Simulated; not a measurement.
# TiB: single points about a listed cell

Aim: see how energy, forces, stress and gap of TiB answer to moves of single atoms, other functionals. Nothing is relaxed unless a step says so.

Method: DFT PBE, scalar-relativistic, plane waves, PAW.

1 further run of the same task is left out (set aside as unsound or not needed).

### Step 1. The starting structure

The structure is cubic, space group F-43m (No. 216). The conventional cell has a = 4.202 Å, b = 4.202 Å, c = 4.202 Å, α = 90.00°, β = 90.00°, γ = 90.00°. Ti (site symmetry -43m) is surrounded by 4 B at 1.82 Å. B (site symmetry -43m) has 4 Ti at 1.82 Å as nearest neighbours.

Coordinates:

```
CELL_PARAMETERS angstrom
0.00000 2.10100 2.10100
2.10100 0.00000 2.10100
2.10100 2.10100 0.00000
ATOMIC_POSITIONS crystal
Ti 0.75000 0.75000 0.75000
B 0.00000 0.00000 0.00000
```

The structure comes from the Crystallography Open Database.

### Step 2. One atom moved

The change: atom 1 (Ti) moved by 0.15 Å.

Input file input.yaml:

```yaml
crystal:
  lattice:
    - [0.0, 2.101, 2.101]
    - [2.101, 0.0, 2.101]
    - [2.101, 2.101, 0.0]
  atoms:
    - { symbol: Ti, position: [0.785697287, 0.785697287, 0.714302713] }
    - { symbol: B, position: [0.0, 0.0, 0.0] }
basis:
  ecutwfc: 420
kpoints:
  mp_grid: { grid: [16, 16, 16] }
hamiltonian:
  xc: pbe
scf:
  occupations: { method: gaussian, width: 0.1 }
output:
  forces: true
  stress: true
  eigenvalues: true
```

Run with:

```sh
dft run input.yaml --threads 1 --pin off --max-ram 1331MiB --backend cpu --events-out ev --progress --plain --runs-dir out
```

The log of the run, shortened:

```text
Warning: RAYON_NUM_THREADS=1 ignored (pool sized by the plan → 1); use --threads N
[...]
Pseudopotentials: kind: paw
Pseudopotential: Ti, paw, valence charge 12, recommended cutoff 420 eV (normal), Ti.paw
Pseudopotential: B, paw, valence charge 3, recommended cutoff 420 eV (normal), B.paw
Functional definition: PBE
[...]
Crystal: 2 atoms, lattice volume = 18.548 Å³
Basis set: ecut = 420 eV, 339 PW (Γ), exchange–correlation on 40×40×40 points (8 copies of the dense FFT grid, shifted against one another)
Bands: 12, of which v1, the nominal top of the filled ones, is band 8 counted from 1 (7 counted from 0)
Symmetry: 4 space group operations
Space group: Imm2 (ITA 44), of the structure as read, at distance tolerance 2.6e-5 Å
k-points: 621 of 4096 (time reversal used)
[...]
SCF iter   1: F=—  HF=-2650.850046 eV  |F-HF|=—  |Δ(HF+E_count)|=         —  Δρ=1.09e-2  dr2=1.90e-2  ethr=1.77e-3  ⟨swp⟩=4.8  Hψ=37941  notcnv=0
[...]
SCF iter   6: F=-2650.846505 eV  HF=-2650.846505 eV  |F-HF|=4.38e-10  |Δ(HF+E_count)|=  2.40e-10  Δρ=4.47e-6  dr2=1.55e-9  ethr=3.17e-10  ⟨swp⟩=3.5  Hψ=30593  notcnv=0
the search or the solves at the SCF's close seem to have found levels that the self-consistency loop had missed (the run counts 1). By its estimate they hold under 1e-12 electrons; where the run keeps them, the occupations were computed again with them
[...]
SCF converged after 6 iterations
Free energy (F): -2650.846505 eV
[...]
E sigma→0 (E₀):  -2650.843975 eV
Entropy (-TS):   -0.005060 eV (-2.530 meV/atom)
Fermi energy:    15.321430 eV
[...]
--- Forces (eV/Å), atoms counted from 1 ---
  atom   1  Ti     0.00000000    -0.00000000    -3.00453519
  atom   2  B     -0.00000000     0.00000000     3.00453064
[...]
--- Stress (GPa, compression-positive) ---
      125.233372      41.048341      -0.000000
       41.048341     125.233372       0.000000
        0.000000       0.000000     112.186749
  P = ⅓ Tr σ = 120.8845 GPa (1208.845 kbar)
--- Band table (eV; the first three rows and the last of 621) ---
  k-point 0: bands = ["-39.5010", "-15.7985", "-15.6085", "-15.5425", "6.3840", "13.1834", "13.2800", "13.7019", "18.5518", "18.6109", "26.5214", "26.6547"]
[...]
```

Run time: 11 s. Hardware: 1 thread of an x86-64 CPU, shared host; peak memory 0.58 GiB.

### Step 3. Another functional, on a distorted cell: PBEsol

The change: strain xx, yy, zz, yz, xz, xy = +2.5, +2.5, +2.5, +0.0, +0.0, +0.0 %.

Input file input.yaml:

```yaml
crystal:
  lattice:
    - [0.0, 2.1533149, 2.1533149]
    - [2.1533149, 0.0, 2.1533149]
    - [2.1533149, 2.1533149, 0.0]
  atoms:
    - { symbol: Ti, position: [0.75, 0.75, 0.75] }
    - { symbol: B, position: [0.0, 0.0, 0.0] }
basis:
  ecutwfc: 420
kpoints:
  mp_grid: { grid: [18, 18, 18] }
hamiltonian:
  xc: pbesol
scf:
  occupations: { method: gaussian, width: 0.1 }
output:
  forces: true
  stress: true
  eigenvalues: true
```

Run with:

```sh
dft run input.yaml --threads 1 --pin off --max-ram 1331MiB --backend cpu --events-out ev --progress --plain --runs-dir out
```

The log of the run, shortened:

```text
Warning: RAYON_NUM_THREADS=1 ignored (pool sized by the plan → 1); use --threads N
[...]
Pseudopotentials: kind: paw
Pseudopotential: Ti, paw, valence charge 12, recommended cutoff 420 eV (normal), Ti.paw
Pseudopotential: B, paw, valence charge 3, recommended cutoff 420 eV (normal), B.paw
Functional definition: PBEsol
[...]
Crystal: 2 atoms, lattice volume = 19.969 Å³
Basis set: ecut = 420 eV, 387 PW (Γ), exchange–correlation on 48×48×48 points (8 copies of the dense FFT grid, shifted against one another)
Bands: 12, of which v1, the nominal top of the filled ones, is band 8 counted from 1 (7 counted from 0)
Symmetry: 24 space group operations
Space group: F-43m (ITA 216), of the structure as read, at distance tolerance 2.7e-5 Å
k-points: 195 of 5832 (time reversal used)
[...]
SCF iter   1: F=—  HF=-2623.162263 eV  |F-HF|=—  |Δ(HF+E_count)|=         —  Δρ=9.65e-3  dr2=1.87e-2  ethr=1.77e-3  ⟨swp⟩=4.6  Hψ=11799  notcnv=0
[...]
SCF iter   6: F=-2623.157850 eV  HF=-2623.157850 eV  |F-HF|=1.18e-11  |Δ(HF+E_count)|=  1.46e-11  Δρ=4.78e-7  dr2=2.41e-11  ethr=1.66e-11  ⟨swp⟩=2.4  Hψ=8420  notcnv=0
[...]
SCF converged after 6 iterations
Free energy (F): -2623.157850 eV
[...]
E sigma→0 (E₀):  -2623.154885 eV
Entropy (-TS):   -0.005931 eV (-2.965 meV/atom)
Fermi energy:    13.955528 eV
[...]
--- Forces (eV/Å), atoms counted from 1 ---
  atom   1  Ti     0.00000000    -0.00000000    -0.00000000
  atom   2  B     -0.00000000     0.00000000    -0.00000000
[...]
--- Stress (GPa, compression-positive) ---
       83.715786       0.000000      -0.000000
       -0.000000      83.715786       0.000000
       -0.000000       0.000000      83.715786
  P = ⅓ Tr σ = 83.7158 GPa (837.158 kbar)
--- Band table (eV; the first three rows and the last of 195) ---
  k-point 0: bands = ["-40.7895", "-17.0720", "-17.0720", "-17.0720", "5.1461", "12.1909", "12.1909", "12.1909", "17.0325", "17.0325", "25.4964", "26.0448"]
[...]
```

It took 2.9 s on 1 thread of an x86-64 CPU, shared host; peak memory 0.46 GiB.

### Step 4. One atom moved

What differs from the listed cell: atom 1 (Ti) moved by 0.15 Å.

Input file input.yaml:

```yaml
crystal:
  lattice:
    - [0.0, 2.101, 2.101]
    - [2.101, 0.0, 2.101]
    - [2.101, 2.101, 0.0]
  atoms:
    - { symbol: Ti, position: [0.777289386, 0.7772227511, 0.6901404093] }
    - { symbol: B, position: [0.0, 0.0, 0.0] }
basis:
  ecutwfc: 420
kpoints:
  mp_grid: { grid: [16, 16, 16] }
hamiltonian:
  xc: pbe
scf:
  occupations: { method: gaussian, width: 0.1 }
output:
  forces: true
  stress: true
  eigenvalues: true
```

Run with:

```sh
dft run input.yaml --threads 1 --pin off --max-ram 1331MiB --backend cpu --events-out ev --progress --plain --runs-dir out
```

The log of the run, shortened:

```text
Warning: RAYON_NUM_THREADS=1 ignored (pool sized by the plan → 1); use --threads N
[...]
Pseudopotentials: kind: paw
Pseudopotential: Ti, paw, valence charge 12, recommended cutoff 420 eV (normal), Ti.paw
Pseudopotential: B, paw, valence charge 3, recommended cutoff 420 eV (normal), B.paw
Functional definition: PBE
[...]
Crystal: 2 atoms, lattice volume = 18.548 Å³
Basis set: ecut = 420 eV, 339 PW (Γ), exchange–correlation on 40×40×40 points (8 copies of the dense FFT grid, shifted against one another)
Bands: 12, of which v1, the nominal top of the filled ones, is band 8 counted from 1 (7 counted from 0)
Symmetry: 1 space group operations
Space group: P1 (ITA 1), of the structure as read, at distance tolerance 2.6e-5 Å
k-points: 2052 of 4096 (time reversal used)
[...]
SCF iter   1: F=—  HF=-2650.799870 eV  |F-HF|=—  |Δ(HF+E_count)|=         —  Δρ=1.10e-2  dr2=1.94e-2  ethr=1.77e-3  ⟨swp⟩=4.8  Hψ=125387  notcnv=0
[...]
SCF iter   6: F=-2650.796232 eV  HF=-2650.796232 eV  |F-HF|=5.74e-10  |Δ(HF+E_count)|=  2.46e-11  Δρ=4.59e-6  dr2=1.63e-9  ethr=3.74e-10  ⟨swp⟩=3.6  Hψ=100889  notcnv=0
[...]
SCF converged after 6 iterations
Free energy (F): -2650.796232 eV
[...]
E sigma→0 (E₀):  -2650.793865 eV
Entropy (-TS):   -0.004732 eV (-2.366 meV/atom)
Fermi energy:    15.351074 eV
[...]
--- Forces (eV/Å), atoms counted from 1 ---
  atom   1  Ti     2.14169201     2.14014678    -2.78796109
  atom   2  B     -2.14168022    -2.14013443     2.78795438
[...]
--- Stress (GPa, compression-positive) ---
      122.634696      32.417413     -20.427476
       32.417413     122.645518     -20.462827
      -20.427477     -20.462828     117.858708
  P = ⅓ Tr σ = 121.0463 GPa (1210.463 kbar)
--- Band table (eV; the first three rows and the last of 2052) ---
  k-point 0: bands = ["-39.5015", "-15.8247", "-15.5752", "-15.5513", "6.3903", "13.1918", "13.3888", "13.5648", "18.5702", "18.5941", "26.7369", "27.0797"]
[...]
```

Run time: 26 s. Hardware: 1 thread of an x86-64 CPU, shared host; peak memory 0.99 GiB.

Sizes of the forces (eV/Å): Ti1 4.12, B2 4.12.

### Step 5. All points side by side

```
step                                             case  energy (meV/atom)  pressure (GPa)  largest force (eV/Å)  gap on the mesh (eV)
   2                                   one atom moved               +0.0           120.9                  3.00                  0.00
   3  another functional, on a distorted cell: PBEsol                n/a            83.7                  0.00                  0.00
   4                                   one atom moved              +25.1           121.0                  4.12                  0.00
```

Energies are counted from step 2, with the smearing taken to zero. Other atoms or functionals have another zero of energy (n/a). A gap of 0.00 means none on the mesh at this level.

In words: Among the distorted cells of the listed formula and level the largest force, 4.12 eV/Å, comes in step 4, shared by 2 atoms. The distorted cells of the listed formula and level show no gap on the mesh.
